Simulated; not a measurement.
Debugging a calculation of HgTe

Someone meant to compute HgTe with r2SCAN, plane waves and PAW and wrote this input.

```yaml
crystal:
  lattice:
    - [4.6554375016, 0.0, 0.0]
    - [-2.3277187508, 4.0317271421, 0.0]
    - [0.0, 0.0, 10.42318864]
  atoms:
    - { symbol: Hg, position: [0.31614153, 0.31614153, 0.0], spin: 2.0 }
    - { symbol: Hg, position: [0.0, 0.68385847, 0.6666666667] }
    - { symbol: Hg, position: [0.68385847, 0.0, 0.3333333333] }
    - { symbol: Te, position: [0.48557095, 0.48557095, 0.5] }
    - { symbol: Te, position: [0.0, 0.51442905, 0.1666666667] }
    - { symbol: Te, position: [0.51442905, 0.0, 0.8333333333] }
basis:
  ecutwfc: 500
kpoints:
  mp_grid: { grid: [6, 6, 4] }
hamiltonian:
  xc: r2scan
scf:
  occupations: { method: gaussian, width: 0.02 }
output:
  forces: true
  stress: true
  eigenvalues: true
  populations: true
magnetization:
  spin_polarized: false
```

Command:

```bash
dft run input.yaml --threads 1 --pin off --max-ram 2560MiB --backend cpu --events-out ev --progress --plain --runs-dir out
```

The program printed:

```text
Error: inconsistent input (magnetization.spin_polarized): false but per-atom `spin:`, `per_species`, `initial_magnetization`, `magnetic_field`, or `spin_locking` is set
```

Task: Why did this happen?

Result: The fault is starting moments without spin polarisation. Moments need two spin channels. The cure is the moments removed, as this run is meant to be without spin (a magnetic crystal would need spin polarisation switched on instead).

Mended input, as a difference:

```diff
 crystal:
   atoms:
-    - { symbol: Hg, position: [0.31614153, 0.31614153, 0.0], spin: 2.0 }
+    - { symbol: Hg, position: [0.31614153, 0.31614153, 0.0] }
-magnetization:
-  spin_polarized: false
```

Result of the mended run: a pressure of -0.15 GPa, a largest force of 0.032 eV/Å, a gap on the mesh of 0.87 eV.

Time of the mended run: 120 s on 1 thread of Intel(R) Xeon(R) Processor @ 2.50GHz (Skylake/Cascade Lake), with other jobs on the host, peak memory 0.93 GiB.

This form isn't the usual stable structure of the compound.